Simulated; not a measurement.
SrAl2Si2 under changes of volume

One of the cells (22.625 Å³/atom); the others are scaled copies at fixed shape and fractional positions:

```
CELL_PARAMETERS angstrom
4.19039 0.00000 0.00000
-2.09519 3.62898 0.00000
0.00000 0.00000 7.43922
ATOMIC_POSITIONS crystal
Sr 0.00000 0.00000 0.00000
Si 0.33333 0.66667 0.27806
Si 0.66667 0.33333 0.72194
Al 0.33333 0.66667 0.62410
Al 0.66667 0.33333 0.37590
```

The cell is a database's computed one.

- Program: an electronic-structure code
- Functional: PBE
- Potentials or basis: built-in PAW
- Cutoff: 420 eV (not typed: the program's choice for these potentials)
- k mesh: 7 × 7 × 4
- Occupations: fermi-dirac, width 0.05 eV
- Spin: no spin polarisation

```csv
volume (Å³/atom),energy over the lowest point (meV/atom),pressure (GPa),largest force (eV/Å)
21.268,23.78,5.2,0.394
21.720,?,?,?
22.173,3.68,2.0,0.214
22.625,0.00,0.6,0.134
23.078,0.02,-0.6,0.059
23.530,3.40,-1.8,0.040
23.983,9.81,-2.8,0.074
```

Problem. What does the run at 21.720 Å³/atom give?

Solution. Energy over the lowest point 11.47 meV/atom; pressure 3.5 GPa; largest force 0.301 eV/Å.

Worked out: A Birch-Murnaghan fit of order 3 (a polynomial in V^(-2/3)) to the other rows has its minimum at 22.85 Å³/atom with B0 = V·E''(V) = 63 GPa and B' = 4.1 at fixed shape and positions, which overstates the stiffness. It gives 11.47 meV/atom at 21.720 Å³/atom, against the run's 11.47, and -dE/dV = 3.5 GPa, against 3.5.

Energies are extrapolated to zero smearing.

Time and hardware: 7 timed runs behind this (PBE single point; inputs of 5 atoms) needed 1.8 to 2.8 s of wall time each (median 2.3 s), on 2 threads of Arm Neoverse V1. Launch command: `dft run input.yaml --threads 2 --pin off --max-ram 5120MiB --backend cpu --events-out ev --progress --plain --runs-dir out`. The hosts were shared, and the program was a development build.
